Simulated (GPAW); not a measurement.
# NbW in GPAW: convergence with density grid spacing (A)

Crystal: NbW.

```
W Nb
1.0
     1.61743   -2.27363    0.00000
     1.61743    2.27363    0.00000
     0.00000    0.00000    4.59849
W Nb
1 1
Direct
  0.50000 0.50000 0.50000
  0.00000 0.00000 0.00000
```

The cell comes from a database or a generator and needn't be the stable form of this composition.

| Item | Value |
| --- | --- |
| Program | GPAW 26.7.0 |
| Task | convergence study |
| Functional | PBE |
| Potentials or basis | GPAW PAW data sets (gpaw-data 1.2.1) |
| Cutoff | 600 eV |
| Basis | pw |
| Grid spacing | 0.24 Å |
| k mesh | 8 × 8 × 5 |
| Occupations | fermi-dirac, width 0.05 eV |
| Spin | no spin polarisation |

These are the settings of the first run; the series varies density grid spacing (A), with any setting tied to it.

Hardware: 1 thread of Arm Neoverse V1 (shared host).

```
density grid spacing (A)  energy less the tightest run, at zero smearing (meV/atom)  SCF cycles  CPU time (s)  peak memory (GiB)
                    0.24                                                       0.32          10            21               0.17
                     0.2                                                       0.22          10            26               0.17
                    0.17                                                       0.09          10            41               0.18
                    0.15                                                       0.05          10            36               0.19
                    0.13                                                       0.02          10            67               0.22
                    0.11                                                       0.01          10            98               0.25
                    0.09                                                       0.00          10           120               0.33
```

Against the tightest run, the energy stays within 1 meV/atom from 0.24 on. The tightest run that finished is the yardstick and may itself not be fully converged.

Spin-orbit coupling is left out, which matters for the levels of W.
